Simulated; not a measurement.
# Nb3Si (Pm-3m): reference runs

Reference runs on Nb3Si: the cell as given and a disturbed copy.

All numbers are computed with an electronic-structure code; they aren't measurements. Logs are shortened: lines on timing, memory, paths and dates and some standing lists are left out, and cuts for length are marked.

### 1 Starting point

The structure is cubic, space group Pm-3m (No. 221). Conventional cell: a = 4.220 Å, b = 4.220 Å, c = 4.220 Å, α = 90.00°, β = 90.00°, γ = 90.00°. Nb (site symmetry 4/mmm) has 8 Nb at 2.98 Å and 4 Si at 2.98 Å as nearest neighbours. Si (site symmetry m-3m) has 12 Nb at 2.98 Å as nearest neighbours.

### 2 Single point, PBE

File input.yaml:

```yaml
crystal:
  lattice:
    - [4.22, 0.0, 0.0]
    - [0.0, 4.22, 0.0]
    - [0.0, 0.0, 4.22]
  atoms:
    - { symbol: Nb, position: [0.5, 0.5, 0.0] }
    - { symbol: Nb, position: [0.5, 0.0, 0.5] }
    - { symbol: Nb, position: [0.0, 0.5, 0.5] }
    - { symbol: Si, position: [0.0, 0.0, 0.0] }
hamiltonian:
  xc: pbe
  pseudopotentials: { kind: paw }
kpoints:
  mp_grid: { grid: [6, 6, 6] }
scf:
  occupations: { method: fermi_dirac, width: 0.05 }
output:
  forces: true
  stress: true
  eigenvalues: true
  write_density: true
  write_potential: true
  elf: true
  volumetric_format: npy
```

Potentials or basis: built-in PAW.

Run with:

```
$ dft run input.yaml --threads 2 --pin off --max-ram 5120MiB --backend cpu --events-out ev --progress --plain --runs-dir out
```

Standard output:

```text
Warning: RAYON_NUM_THREADS=2 ignored (pool sized by the plan → 2); use --threads N
Engine: dft, x86_64-unknown-linux-gnu
Pseudopotentials: kind: paw
Pseudopotential: Nb, paw, valence charge 13, recommended cutoff 420 eV (normal), Nb.paw
Pseudopotential: Si, paw, valence charge 4, recommended cutoff 420 eV (normal), Si.paw
Functional definition: PBE
  parameter kappa = 0.804
  parameter beta = 0.06672455060314922
  exchange = pbe_x(kappa = kappa, mu = beta*pi^2/3)
  correlation = pbe_c(beta = beta)
Crystal: 4 atoms, lattice volume = 75.151 Å³
Basis set: ecut = 420 eV, 1419 PW (Γ), exchange–correlation on 60×60×60 points (8 copies of the dense FFT grid, shifted against one another)
Bands: 26, of which v1, the nominal top of the filled ones, is band 22 counted from 1 (21 counted from 0)
Symmetry: 48 space group operations
Space group: Pm-3m (ITA 221), of the structure as read, at distance tolerance 4.2e-5 Å
k-points: 20 of 216
Non-local potential: Nb, projectors of the file, l = 0: 3, l = 1: 2, l = 2: 2, l = 3: 1
Non-local potential: Si, projectors of the file, l = 0: 2, l = 1: 2, l = 2: 2
PAW form: soft (Blöchl's): semilocal exchange-correlation on the pseudo side does not see the compensation charge
PAW one-centre angular grid: Nb, 590 points (default); XC on 64 Gauss nodes
PAW one-centre angular grid: Si, 110 points (default); XC on 64 Gauss nodes
Initial density: superposition of atomic densities (neutral atoms: chi_scale 0, normalization atom), corrected by the library's trained network
Initial wavefunctions: pseudopotential atomic-orbital guess
Functional: x = pbe(κ = 0.804, μ = 0.2195149727645171), c = pbe(β = 0.06672455060314922)
SCF iter   1: F=—  HF=-14293.237106 eV  |F-HF|=—  |Δ(HF+E_count)|=         —  Δρ=4.42e-3  dr2=2.60e-2  ethr=1.77e-3  ⟨swp⟩=5.3  Hψ=2174  notcnv=0
preconditioner: auto → Kerker (q_TF=auto, 2.486 Å⁻¹)  [metal: Δε(μ)=0.050 eV  Ē_g=4.038 eV  σ=0.050 eV  W_gap=0.24  n_scr=18 (ndim 8)  ℏωp=18.7 eV  f_vac=0.000  D(μ)=5.09/eV (n_scr^D=56)]
SCF iter   2: F=—  HF=-14293.232305 eV  |F-HF|=—  |Δ(HF+E_count)|=   4.80e-3  Δρ=2.42e-3  dr2=9.18e-3  ethr=6.04e-5  ⟨swp⟩=1.3  Hψ=688  notcnv=0
SCF iter   3: F=—  HF=-14293.230066 eV  |F-HF|=—  |Δ(HF+E_count)|=   2.24e-3  Δρ=3.44e-4  dr2=9.52e-5  ethr=2.14e-5  ⟨swp⟩=2.0  Hψ=703  notcnv=0
SCF iter   4: F=—  HF=-14293.230031 eV  |F-HF|=—  |Δ(HF+E_count)|=   3.48e-5  Δρ=6.12e-5  dr2=3.68e-6  ethr=2.21e-7  ⟨swp⟩=2.5  Hψ=837  notcnv=0
SCF iter   5: F=—  HF=-14293.230030 eV  |F-HF|=—  |Δ(HF+E_count)|=   7.03e-7  Δρ=1.33e-5  dr2=1.38e-7  ethr=8.56e-9  ⟨swp⟩=2.0  Hψ=661  notcnv=0
SCF iter   6: F=-14293.230030 eV  HF=-14293.230030 eV  |F-HF|=3.38e-10  |Δ(HF+E_count)|=   6.75e-9  Δρ=1.84e-6  dr2=1.78e-9  ethr=2.33e-10  ⟨swp⟩=7.9  Hψ=3085  notcnv=0
the search or the solves at the SCF's close seem to have found levels that the self-consistency loop had missed (the run counts 1). By its estimate they hold under 1e-12 electrons; where the run keeps them, the occupations were computed again with them
SCF 1 converged in 6 iterations: F = -14293.230030 eV  dr2 = 1.78e-9
SCF converged after 6 iterations
Free energy (F): -14293.230030 eV
Harris-Foulkes:  -14293.230030 eV  (|F-HF|=3.38e-10)
Internal energy: -14293.184558 eV  (E = F + TS)
E sigma→0 (E₀):  -14293.207294 eV
Entropy (-TS):   -0.045472 eV (-11.368 meV/atom)
Fermi energy:    14.705458 eV
--- Per-component energies (eV) ---
  E_band       = -297.707324
  E_kinetic    = 1213.534873
  E_local      = -2570.418137  (includes V_loc(G=0)·N_el)
  E_nonlocal   = 383.133467
  E_hartree    = 840.347076
  E_xc         = -578.064499
  E_vxc        = -680.703307  (∫ρ·V_xc dr)
  E_paw        = -9732.149363  (= ΣΔE_a)
  E_vpaw       = -323.949356  (= ΣTr[D̂ρ^β])
  E_aug_tail   = 0.000033  (compensation charges beyond the density's cutoff)
  E_ewald      = -3849.568009
  E_smearing   = -0.045472  (= −TS)
  E_closure    = -0.000000  (closes the sum)
  Σ components = -14293.230030   (vs F -14293.230030, Δ=0.00e0)
--- Forces (eV/Å), atoms counted from 1 ---
  atom   1  Nb    -0.00000000     0.00000000     0.00000000
  atom   2  Nb     0.00000000    -0.00000000     0.00000000
  atom   3  Nb     0.00000000     0.00000000     0.00000000
  atom   4  Si    -0.00000000     0.00000000     0.00000000
  max |Σ_I F_I| component: 3.35e-29 eV/Å
--- Stress (GPa, compression-positive) ---
      -15.399143       0.000000      -0.000000
        0.000000     -15.399143       0.000000
        0.000000       0.000000     -15.399143
  P = ⅓ Tr σ = -15.3991 GPa (-153.991 kbar)
--- Band table (eV; the first three rows and the last of 20) ---
  k-point 0: bands = ["-40.0675", "-39.8772", "-39.8772", "-16.4200", "-16.4200", "-16.4200", "-15.9738", "-15.9738", "-15.9738", "-15.6252", "-15.6252", "-15.6252", "5.6435", "10.3802", "11.9701", "11.9701", "12.2909", "12.2909", "12.2909", "14.3570", "14.3570", "14.3570", "16.1374", "16.1374", "16.1374", "18.1350"]
  k-point 1: bands = ["-40.0563", "-39.8885", "-39.8770", "-16.3908", "-16.3908", "-16.3762", "-15.9844", "-15.9844", "-15.9783", "-15.6825", "-15.6465", "-15.6465", "5.8774", "10.5999", "11.5586", "12.2728", "12.2803", "12.2803", "12.4112", "14.1943", "14.1943", "14.2430", "15.8698", "16.7238", "16.7238", "17.6974"]
  k-point 2: bands = ["-40.0274", "-39.9175", "-39.8768", "-16.3192", "-16.3192", "-16.2561", "-16.0184", "-16.0184", "-15.9873", "-15.8297", "-15.6893", "-15.6893", "6.4733", "10.2514", "11.4601", "12.1787", "12.1787", "12.7082", "13.0590", "14.3530", "14.3530", "14.5805", "15.2999", "16.6471", "16.8622", "16.8622"]
  k-point 19: bands = ["-39.9394", "-39.9394", "-39.9394", "-16.6235", "-16.4008", "-16.4008", "-16.4008", "-15.7115", "-15.7115", "-15.7115", "-15.6032", "-15.6032", "6.8374", "11.7682", "11.7682", "11.7682", "12.7790", "12.7790", "12.7790", "14.6676", "14.6676", "14.6676", "15.9906", "15.9906", "15.9906", "16.3095"]
```

Run time: 1.7 s. Hardware: 2 threads of Intel Xeon at 2.70GHz, shared host; peak memory 0.38 GiB.

What came out:

```
Free energy            : -14293.2300 eV
Pressure               : -15.4 GPa
Band gap on the k mesh : none (metal or under the smearing width)
```

Caveat: so large a pressure means that the cell lies far from this level's equilibrium, or that cutoff or potentials fall short.

### 3 Single point, PBE (atoms moved at random, drawn with an rms of 0.05 Å)

File input.yaml:

```yaml
crystal:
  lattice:
    - [4.22, 0.0, 0.0]
    - [0.0, 4.22, 0.0]
    - [0.0, 0.0, 4.22]
  atoms:
    - { symbol: Nb, position: [0.503068, 0.501185, 0.00948] }
    - { symbol: Nb, position: [0.511085, 0.008758, 0.501961] }
    - { symbol: Nb, position: [0.006398, 0.508038, 0.505613] }
    - { symbol: Si, position: [-0.004897, -0.004876, 0.008399] }
hamiltonian:
  xc: pbe
  pseudopotentials: { kind: paw }
kpoints:
  mp_grid: { grid: [6, 6, 6] }
scf:
  occupations: { method: fermi_dirac, width: 0.05 }
output:
  forces: true
  stress: true
  eigenvalues: true
```

Potentials or basis: built-in PAW.

Run with:

```
$ dft run input.yaml --threads 2 --pin off --max-ram 5120MiB --backend cpu --events-out ev --progress --plain --runs-dir out
```

Wall time 7 s (2 threads of Intel Xeon at 2.70GHz, shared host); peak memory 0.45 GiB.

Results (log left out):

```yaml
Free_energy: -14293.2114 eV
Pressure: -15.2 GPa
Largest_force: 0.370 eV/Å
Band_gap_on_the_k_mesh: none (metal or under the smearing width)
```

Forces on the atoms (eV/Å):
```
Nb   0.071  0.138 -0.177
Nb  -0.260 -0.176  0.196
Nb  -0.021 -0.146  0.044
Si   0.210  0.184 -0.063
```

Stress tensor (GPa, compression positive):
```
-15.28   0.02  -0.05
  0.02 -15.27  -0.02
 -0.05  -0.02 -15.19
```

Levels at points of the mesh, in eV from the Fermi level:
| k point | band 19 | band 20 | band 21 | band 22 | band 23 | band 24 | band 25 | band 26 |
| --- | --- | --- | --- | --- | --- | --- | --- | --- |
| (0.00, 0.00, 0.00) | -2.41 | -0.35 | -0.34 | -0.33 | 1.43 | 1.43 | 1.45 | 3.42 |
| (0.00, 0.00, -0.50) | -1.06 | -0.01 | 0.00 | 0.26 | 0.28 | 1.25 | 1.55 | 1.58 |
| (0.00, -0.50, 0.00) | -1.04 | -0.01 | -0.01 | 0.26 | 0.30 | 1.23 | 1.55 | 1.59 |
| (0.00, -0.50, -0.50) | -1.15 | -1.03 | 0.08 | 0.08 | 0.95 | 1.28 | 1.30 | 1.32 |
| (-0.50, 0.00, 0.00) | -1.05 | -0.01 | 0.00 | 0.26 | 0.30 | 1.24 | 1.54 | 1.56 |
| (-0.50, 0.00, -0.50) | -1.16 | -1.03 | 0.08 | 0.09 | 0.94 | 1.29 | 1.31 | 1.32 |
| (-0.50, -0.50, 0.00) | -1.15 | -1.03 | 0.08 | 0.08 | 0.95 | 1.29 | 1.30 | 1.32 |
| (-0.50, -0.50, -0.50) | -1.91 | -0.04 | -0.04 | -0.03 | 1.28 | 1.28 | 1.29 | 1.61 |
